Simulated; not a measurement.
A plane-wave DFT run (scalar-relativistic PAW potentials unless the input names others): input and command.

```yaml
crystal:
  lattice:
    - [3.16895568, 0.0, 0.0]
    - [0.0, 3.16895568, 0.0]
    - [0.0, 0.0, 6.4019341]
  atoms:
    - { symbol: In, position: [0.0, 0.0, 0.0] }
    - { symbol: Sb, position: [0.0, 0.0, 0.5] }
basis:
  ecutwfc: "520 ev"
kpoints:
  mp_grid: { grid: [16, 16, 8] }
hamiltonian:
  xc: pbe
scf:
  occupations: { method: gaussian, width: 0.15 }
  max_iter: 50
output:
  forces: true
  eigenvalues: true
  stress: true
```

```bash
dft run input.yaml --threads 1 --pin off --max-ram 2560MiB --backend cpu --events-out ev --progress --plain --runs-dir out
```

**Question.** Will this input run?

**Answer.** The program refuses it, because of a cutoff in the wrong unit (basis.ecutwfc: 420 → "520 ev"). With the sound run's settings it is accepted.

Abridged log:
```
Error: YAML parse error: error: line 10 column 12: unknown unit factor `ev` — a unit is read by its exact case: `eV` is a unit here, `ev` is not
  --> <input>:10:12
   |
 8 |     - { symbol: Sb, position: [0.0, 0.0, 0.5] }
 9 | basis:
10 |   ecutwfc: "520 ev"
   |            ^ unknown unit factor `ev` — a unit is read by its exact case: `eV` is a unit here, `ev` is not
11 | kpoints:
12 |   mp_grid: { grid: [16, 16, 8] }
   |
```